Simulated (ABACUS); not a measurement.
# Gd (P6_3/mmc) in ABACUS: a series of runs

The runs below take Gd through relaxation of cell and atoms, with PBE.

Program: ABACUS 3.10.1. These are calculated values, not measurements. Logs are shortened: lines on timing, memory, paths and dates and some standing lists are left out, and cuts for length are marked.

## Step 1: Starting point

Symmetry: P6_3/mmc, No. 194, hexagonal system. The conventional cell has a = 3.636 Å, b = 3.636 Å, c = 5.783 Å, α = 90.00°, β = 90.00°, γ = 120.00°. Around Gd (site symmetry -6m2) lie 12 Gd at 3.57 to 3.64 Å.

## Step 2: Relaxation of cell and atoms, PBE

The input, run_abacus.py:

```python
"""ABACUS run from a structure file: ASE reads it, the script writes STRU, KPT and INPUT."""
import re
import subprocess
import spglib
from ase import Atoms
from ase.io import read
from ase.units import Bohr

atoms = read("Gd.cif")
cell, frac, numbers = spglib.standardize_cell((atoms.cell[:], atoms.get_scaled_positions(), atoms.numbers), to_primitive=True, symprec=1e-4)
atoms = Atoms(numbers=numbers, cell=cell, scaled_positions=frac, pbc=True)  # the primitive cell
atoms = atoms[(-atoms.numbers).argsort(kind="stable")]  # ABACUS lists atoms element by element
pseudo = {'Gd': 'Gd.upf'}
orbital = {}
magmoms = None
kmesh = [6, 6, 4]
params = {
    'suffix': 'Gd',
    'calculation': 'cell-relax',
    'basis_type': 'pw',
    'pseudo_dir': './',
    'symmetry': 1,
    'dft_functional': 'pbe',
    'ecutwfc': 52,
    'pseudo_rcut': 10,
    'nspin': 1,
    'nbands': 15,
    'ks_solver': 'dav',
    'smearing_method': 'fd',
    'smearing_sigma': 0.00367493,
    'scf_thr': 1e-08,
    'scf_nmax': 100,
    'mixing_type': 'broyden',
    'mixing_beta': 0.7,
    'cal_force': 1,
    'cal_stress': 1,
    'relax_nmax': 60,
    'force_thr_ev': 0.02,
    'relax_method': 'cg',
    'out_stru': 1,
    'stress_thr': 0.2,
    'kpar': 4,
}

symbols = atoms.get_chemical_symbols()
elements = list(dict.fromkeys(symbols))
lines = ["ATOMIC_SPECIES"] + [f"{e} {atoms.get_masses()[symbols.index(e)]:.4f} {pseudo[e]}" for e in elements]
if orbital:
    lines += ["", "NUMERICAL_ORBITAL"] + [orbital[e] for e in elements]
lines += ["", "LATTICE_CONSTANT", f"{1 / Bohr:.10f}", "", "LATTICE_VECTORS"]
lines += [" ".join(f"{x:.10f}" for x in v) for v in atoms.cell]
lines += ["", "ATOMIC_POSITIONS", "Direct"]
for e in elements:
    lines += ["", e, "0.0", str(symbols.count(e))]
    for i, p in enumerate(atoms.get_scaled_positions(wrap=False)):
        if symbols[i] == e:
            mag = "" if magmoms is None else " mag " + " ".join(str(x) for x in (magmoms[i] if isinstance(magmoms[i], list) else [magmoms[i]]))
            lines.append(" ".join(f"{x:.10f}" for x in p) + " 1 1 1" + mag)
open("STRU", "w").write("\n".join(lines) + "\n")
open("KPT", "w").write("K_POINTS\n0\nGamma\n%d %d %d 0 0 0\n" % tuple(kmesh))
open("INPUT", "w").write("INPUT_PARAMETERS\n" + "".join(f"{k:<20s}{v}\n" for k, v in params.items()))

done = subprocess.run(['mpirun', '-np', '4', 'abacus'])
if done.returncode:
    raise SystemExit(done.returncode)
log = open("OUT.Gd/running_cell-relax.log").read()
print("final energy (eV):", re.findall(r"FINAL_ETOT_IS (\S+)", log))
```

The input, Gd.cif:

```cif
data_Gd
_cell_length_a 3.63600000
_cell_length_b 3.63600000
_cell_length_c 5.78260000
_cell_angle_alpha 90.00000000
_cell_angle_beta 90.00000000
_cell_angle_gamma 120.00000000
_space_group_name_H-M_alt 'P6_3/mmc'
_space_group_name_Hall '-P 6c 2c'
_space_group_IT_number 194
loop_
_space_group_symop_operation_xyz
'x,y,z'
'-x,-y,-z'
'x-y,x,z+1/2'
'-x+y,-x,-z+1/2'
'-y,x-y,z'
'y,-x+y,-z'
'-x,-y,z+1/2'
'x,y,-z+1/2'
'-x+y,-x,z'
'x-y,x,-z'
'y,-x+y,z+1/2'
'-y,x-y,-z+1/2'
'-y,-x,-z+1/2'
'y,x,z+1/2'
'-x,-x+y,-z'
'x,x-y,z'
'-x+y,y,-z+1/2'
'x-y,-y,z+1/2'
'y,x,-z'
'-y,-x,z'
'x,x-y,-z+1/2'
'-x,-x+y,z+1/2'
'x-y,-y,-z'
'-x+y,y,z'
loop_
_atom_site_label
_atom_site_type_symbol
_atom_site_symmetry_multiplicity
_atom_site_Wyckoff_symbol
_atom_site_fract_x
_atom_site_fract_y
_atom_site_fract_z
_atom_site_occupancy
Gd1 Gd 2 c 0.6666666667 0.3333333333 0.7500000000 1
```

Potentials or basis: PseudoDojo NC SR 0.4.1 PBE standard, lanthanides 3+ (f in core), plane waves.

Command:

```
$ OMP_NUM_THREADS=1 python run_abacus.py > log
```

running log:

```text
ABACUS v3.10.1

               Atomic-orbital Based Ab-initio Computation at UStc

 ------------------------------------------------------------------------------------

 READING GENERAL INFORMATION
                           global_out_dir = OUT.Gd/
                           global_in_card = INPUT
                               pseudo_dir = ./
                              orbital_dir =
                                    DSIZE = 4
                                    GSIZE = 1

 READING UNITCELL INFORMATION
                                    ntype = 1
                  lattice constant (Bohr) = 1.88973
              lattice constant (Angstrom) = 1

 READING ATOM TYPE 1
                               atom label = Gd
                      L=0, number of zeta = 1
                      L=1, number of zeta = 1
                      L=2, number of zeta = 1
             number of atom for this type = 2

                        TOTAL ATOM NUMBER = 2
DIRECT COORDINATES
    atom                   x                   y                   z     mag                  vx                  vy                  vz
taud_Gd1            0.6666666667        0.3333333333        0.7500000000  0.0000        0.0000000000        0.0000000000        0.0000000000
taud_Gd2            0.3333333333        0.6666666667        0.2500000000  0.0000        0.0000000000        0.0000000000        0.0000000000

                          Volume (Bohr^3) = 446.785
                             Volume (A^3) = 66.2066

 Lattice vectors: (Cartesian coordinate: in unit of a_0)
               +3.636                  +0                  +0
               -1.818            +3.14887                  +0
                   +0                  +0             +5.7826
 Reciprocal vectors: (Cartesian coordinate: in unit of 2 pi/a_0)
            +0.275028           +0.158787                  -0
                   -0           +0.317574                  -0
                   +0                  -0           +0.172933
 The esolver type has been set to : ksdft_pw

                PAO radial cut off (Bohr) = 10

 Read in pseudopotential file is Gd.upf
                     pseudopotential type = NC
          exchange-correlation functional = PBE
                 nonlocal core correction = 1
                        valence electrons = 11
                                     lmax = 3
                           number of zeta = 4
                     number of projectors = 7
                           L of projector = 0
                           L of projector = 0
                           L of projector = 1
                           L of projector = 1
                           L of projector = 2
                           L of projector = 2
                           L of projector = 3
     initial pseudo atomic orbital number = 20

 SETUP THE ELECTRONS NUMBER
            electron number of element Gd = 11
      total electron number of element Gd = 22
            AUTOSET number of electrons:  = 22
                           occupied bands = 11
                                   NBANDS = 15
                                   NLOCAL = 18

[... 50 lines left out ...]
                             BRAVAIS TYPE = 4
                     BRAVAIS LATTICE NAME = 04. Hexagonal cell
                                    ibrav = 4
                                    IBRAV = 4
                                  BRAVAIS = HEXAGONAL CELL
                       LATTICE CONSTANT A = 3.636
                                C/A RATIO = 1.59037
Original cell was already a primitive cell.
                        ROTATION MATRICES = 24
              PURE POINT GROUP OPERATIONS = 12
                   SPACE GROUP OPERATIONS = 24
                                       C2 = 3
                                       C3 = 2
                                       C4 = 0
                                       C6 = 0
                                       S1 = 3
                                       S3 = 0
                                       S4 = 0
                                       S6 = 2
                              POINT GROUP = D_3d
                                       C2 = 7
                                       C3 = 2
                                       C4 = 0
                                       C6 = 2
                                       S1 = 7
                                       S3 = 2
                                       S4 = 0
                                       S6 = 2
               POINT GROUP IN SPACE GROUP = D_6h

 SETUP K-POINTS
                                    nspin = 1
                   Input type of k points = Monkhorst-Pack(Gamma)
                                   nkstot = 144
                       right hand lattice = 1
(for reciprocal lattice: )
                             BRAVAIS TYPE = 4
                     BRAVAIS LATTICE NAME = 04. Hexagonal cell
                                    ibrav = 4
                       right hand lattice = 1
(for k-lattice: )
                             BRAVAIS TYPE = 4
                     BRAVAIS LATTICE NAME = 04. Hexagonal cell
                                    ibrav = 4
                       right hand lattice = 1
                        ROTATION MATRICES = 24
                               nkstot_ibz = 21
K-POINTS REDUCTION ACCORDING TO SYMMETRY
     IBZ    DIRECT_X    DIRECT_Y    DIRECT_Z  WEIGHT  ibz2bz
       1  0.00000000  0.00000000  0.00000000  0.0069       0
       2 -0.16666667  0.16666667  0.00000000  0.0417       1
       3 -0.33333333  0.33333333  0.00000000  0.0417       2
       4  0.50000000  0.50000000  0.00000000  0.0208       3
       5 -0.16666667  0.33333333  0.00000000  0.0417       7
       6  0.50000000  0.33333333  0.00000000  0.0833       8
[... 13 lines left out ...]
      20  0.50000000  0.33333333  0.50000000  0.0833      80
      21  0.33333333  0.33333333  0.50000000  0.0139      86

                               nkstot now = 21
[... K-POINTS DIRECT COORDINATES: 21 rows ...]

           k-point number in this process = 6
       minimum distributed K point number = 5
[... stars of the k points ...]

[... K-POINTS CARTESIAN COORDINATES: 6 rows ...]

[... K-POINTS DIRECT COORDINATES: 6 rows ...]

 SETUP PLANE WAVES FOR WAVE FUNCTIONS
     energy cutoff for wavefunc (unit:Ry) = 52
              fft grid for wave functions = [ 32, 32, 54 ]
                    number of plane waves = 4031
                         number of sticks = 211

 PARALLEL PW FOR WAVE FUNCTIONS
     PROC   COLUMNS(POT)             PW
        1            211           4031
 --------------- sum -------------------
        1            211           4031

 SETUP NONLOCAL PSEUDOPOTENTIALS IN PLANE WAVE BASIS
 Gd non-local projectors:
 projector 1 L=0
 projector 2 L=0
 projector 3 L=1
 projector 4 L=1
 projector 5 L=2
 projector 6 L=2
 projector 7 L=3
      TOTAL NUMBER OF NONLOCAL PROJECTORS = 50

 Init Non-Local PseudoPotential table :
 Init Non-Local-Pseudopotential done.

                                     npwx = 2835

 Make real space PAO into reciprocal space.
       max mesh points in Pseudopotential = 1001
     dq(describe PAO in reciprocal space) = 0.01
                                    max q = 1450

 number of pseudo atomic orbitals for Gd is 4
WARNING: norm of atomic wavefunction # 3 of atomic type Gd is 0.999494, renormalized
WARNING: norm of atomic wavefunction # 4 of atomic type Gd is 0.999103, renormalized

 -------------------------------------------
 STEP OF RELAXATION : 1
 -------------------------------------------
                                 init_chg = atomic

 PW ALGORITHM --------------- ION=   1  ELEC=   1--------------------------------
 Notice: Threshold on eigenvalues was too large.
 hsover_error=0.22 > DRHO=0.00736359
 Origin diag ethr = 0.01
 New diag ethr = 3.34709e-05
[... 860 lines left out ...]
 Largest gradient in stress is 0.155348 kbar.
 Threshold is 0.200000 kbar.

 Relaxation is converged!

 --------------------------------------------
 !FINAL_ETOT_IS -2264.3018413706822685 eV
 --------------------------------------------
```

Wall time 12 s (4 MPI ranks of Intel Xeon 6975P-C (Granite Rapids), shared host); peak memory 0.36 GiB.

What came out:

| Item | Value |
| --- | --- |
| Free energy | -2264.3018 eV |
| Band gap on the k mesh | none (metal or under the smearing width) |

Caveat: the local potential of these files has a noisy tail that shifts the pressure, which isn't listed; the 4f electrons are frozen in the core as for a trivalent ion, so they carry no moment and show no levels; the run has no spin polarisation. Spin-orbit coupling is left out, which matters for the levels of Gd.

(Part 1 of 3 ends here.)
